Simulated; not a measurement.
# Zr3Si2: a trial structure relaxed, part 2 of 2

Aim: relax Zr3Si2 from this start, structure listed in a database for this formula (P4/mbm, No. 127), and see where it ends.

DFT PBE, scalar-relativistic, plane waves, PAW. The steps go on from the part before.

## Step 4: A run with other settings

Input file input.yaml:

```yaml
crystal:
  lattice:
    - [7.1214626698, 0.0, 0.0]
    - [0.0, 7.1214626698, 0.0]
    - [0.0, 0.0, 3.6948511164]
  atoms:
    - { symbol: Zr, position: [0.1741309704, 0.6741309704, 0.5] }
    - { symbol: Zr, position: [0.8258690296, 0.3258690296, 0.5] }
    - { symbol: Zr, position: [0.3258690296, 0.1741309704, 0.5] }
    - { symbol: Zr, position: [0.6741309704, 0.8258690296, 0.5] }
    - { symbol: Zr, position: [0.0, 0.0, 0.0] }
    - { symbol: Zr, position: [0.5, 0.5, 0.0] }
    - { symbol: Si, position: [0.6224060997, 0.1224060997, 0.0] }
    - { symbol: Si, position: [0.3775939003, 0.8775939003, 0.0] }
    - { symbol: Si, position: [0.8775939003, 0.6224060997, 0.0] }
    - { symbol: Si, position: [0.1224060997, 0.3775939003, 0.0] }
basis:
  ecutwfc: "450 eV"
kpoints:
  mp_grid: { grid: [6, 6, 10], shift: [0.5, 0.5, 0.5] }
hamiltonian:
  xc: pbe
scf:
  occupations: { method: gaussian, width: 0.1 }
output:
  forces: true
  eigenvalues: true
  stress: true
total_charge: 1
```

Launch:

```bash
$ dft run input.yaml --threads 1 --pin off --max-ram 2560MiB --backend cpu --events-out ev --progress --plain --runs-dir out
```

Standard output, shortened:

```text
Warning: RAYON_NUM_THREADS=1 ignored (pool sized by the plan → 1); use --threads N
[...]
Pseudopotentials: kind: paw
Pseudopotential: Zr, paw, valence charge 12, recommended cutoff 420 eV (normal), Zr.paw
Pseudopotential: Si, paw, valence charge 4, recommended cutoff 420 eV (normal), Si.paw
Functional definition: PBE
[...]
Crystal: 10 atoms, lattice volume = 187.385 Å³
Basis set: ecut = 450 eV, 4101 PW (Γ), exchange–correlation on 100×100×54 points (8 copies of the dense FFT grid, shifted against one another)
Bands: 54, of which v1, the nominal top of the filled ones, is band 44 counted from 1 (43 counted from 0)
Symmetry: 16 space group operations
Space group: P4/mbm (ITA 127), of the structure as read, at distance tolerance 5.7e-5 Å
k-points: 30 of 360
[...]
SCF iter   1: F=—  HF=-27668.745002 eV  |F-HF|=—  |Δ(HF+E_count)|=         —  Δρ=1.61e-2  dr2=7.38e-1  ethr=1.77e-3  ⟨swp⟩=5.9  Hψ=6641  notcnv=0  defer=1
[...]
SCF converged after 7 iterations
Free energy (F): -27668.482666 eV
[...]
E sigma→0 (E₀):  -27668.459122 eV
Entropy (-TS):   -0.047087 eV (-4.709 meV/atom)
Fermi energy:    13.207968 eV
[...]
--- Forces (eV/Å), atoms counted from 1 ---
  atom   1  Zr     0.04054381     0.04054381     0.00000000
  atom   2  Zr    -0.04054381    -0.04054381     0.00000000
  atom   3  Zr    -0.04054381     0.04054381     0.00000000
  atom   4  Zr     0.04054381    -0.04054381     0.00000000
  atom   5  Zr     0.00000000     0.00000000     0.00000000
  atom   6  Zr     0.00000000     0.00000000     0.00000000
  atom   7  Si    -0.02729737    -0.02729737     0.00000000
  atom   8  Si     0.02729737     0.02729737     0.00000000
[...]
--- Stress (GPa, compression-positive) ---
        6.048629       0.000000       0.000000
        0.000000       6.048629       0.000000
        0.000000       0.000000       5.579197
  P = ⅓ Tr σ = 5.8922 GPa (58.922 kbar)
--- Band table (eV; the first three rows and the last of 30) ---
[...]
```

Wall time 31 s (1 thread of Arm Neoverse V1, shared host); peak memory 0.56 GiB.

## Step 5: Can this result be trusted?

The program finished normally. That alone doesn't make the input a sound one.

The suspect setting: total_charge is 1. With this charge the calculation describes a differently charged system.

The way back: delete total_charge (the default then holds).

```
    run     ending   energy change  pressure (GPa)  gap (eV)  force (eV/Å)  cycles   time
 step 3  converged               -             0.0      0.00          0.00       -  4 min
altered  converged  not comparable             5.9      0.00          0.06       7   31 s
```

After a change of charge the difference of the totals has no physical meaning; the pressure goes from 0.0 to 5.9 GPa and the largest force goes from 0.00 to 0.06 eV/Å. The cutoff and k-point mesh changed too.

## Step 6: Results

What follows sums up all 2 parts.

Formation energies count from the elements, computed with the same settings in runs not shown here.

```
                          quantity                                                                      value
                              cell  a = 7.121 Å, b = 7.121 Å, c = 3.695 Å, α = 90.00°, β = 90.00°, γ = 90.00°
                       space group                                                           P4/mbm (No. 127)
                            volume                                                              18.74 Å³/atom
                   gap on the mesh                                                               none (metal)
formation energy from the elements                                                             -0.897 eV/atom
```

**Reading.** The space group stayed P4/mbm, and from the first guess the volume stayed at 18.74 Å³/atom. With -0.90 eV/atom it lies under the elements, which doesn't yet make it stable against other compounds of them.
